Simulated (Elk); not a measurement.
## Compton profiles of SrTl (Pm-3m)

```
CELL_PARAMETERS angstrom
4.03200 0.00000 0.00000
0.00000 4.03200 0.00000
0.00000 0.00000 4.03200
ATOMIC_POSITIONS crystal
Sr 0.00000 0.00000 0.00000
Tl 0.50000 0.50000 0.50000
```

The conventional cell has a = 4.032 Å, b = 4.032 Å, c = 4.032 Å, α = 90.00°, β = 90.00°, γ = 90.00°. Around Sr (atom 1) lie 8 Tl at 3.49 Å. Around Tl (atom 2) lie 8 Sr at 3.49 Å.

Unless marked otherwise, the numbers come from LDA, all-electron APW+lo in Elk 11.2.3 with local patches, scalar-relativistic. k mesh 8×8×8, Fermi-Dirac smearing of 0.027 eV, RKmax 7.5. Cell and positions are as listed in the database, not relaxed.

The momentum density of the 29 electrons in bands (cores left out) is summed up to 8 bohr⁻¹ and integrated over planes: J(p) = ∬ ρ(p) d²p⊥, in electrons a cell per bohr⁻¹, impulse approximation, no correlation correction.

Q: What are the directional profiles (Cartesian directions)?

A: 

```tsv
p (bohr⁻¹)	J[100]	J[110]	J[111]
0.00	11.419	11.778	11.797
0.25	11.089	11.048	11.096
0.50	9.576	9.206	9.052
0.75	6.575	6.833	6.964
1.00	5.417	5.370	5.397
1.25	4.284	4.278	4.321
1.50	3.290	3.301	3.259
1.75	2.481	2.506	2.480
2.00	1.860	1.845	1.858
2.25	1.344	1.338	1.352
2.50	0.941	0.952	0.948
2.75	0.682	0.678	0.680
3.00	0.493	0.485	0.483
3.25	0.349	0.354	0.352
3.50	0.264	0.264	0.264
3.75	0.207	0.206	0.207
4.00	0.168	0.169	0.169
```

Q: How many electrons have |p| along the first direction under 4 bohr⁻¹?

A: Twice the area under J[100] is 27.32 (the cutoff trims the planes, and the coarse grid in p adds an error of a per cent or so) of 29; the rest lies at higher momentum, in the tails that orthogonality to the cores and any tightly bound shells give, or beyond the cutoff.

Keep in mind: no spin-orbit coupling on heavy atoms; this read-out of Elk was held against a second program or published values on a few crystals only; momentum cutoff trims the tails of tight shells; anisotropy of a metal carries mesh noise.

The Elk run behind this (2 atoms in its input, one SCF iteration) needed 2.4 min (wall time) on one thread of Arm Neoverse V1. Command: `OMP_NUM_THREADS=1 elk`. The host was shared with other jobs.
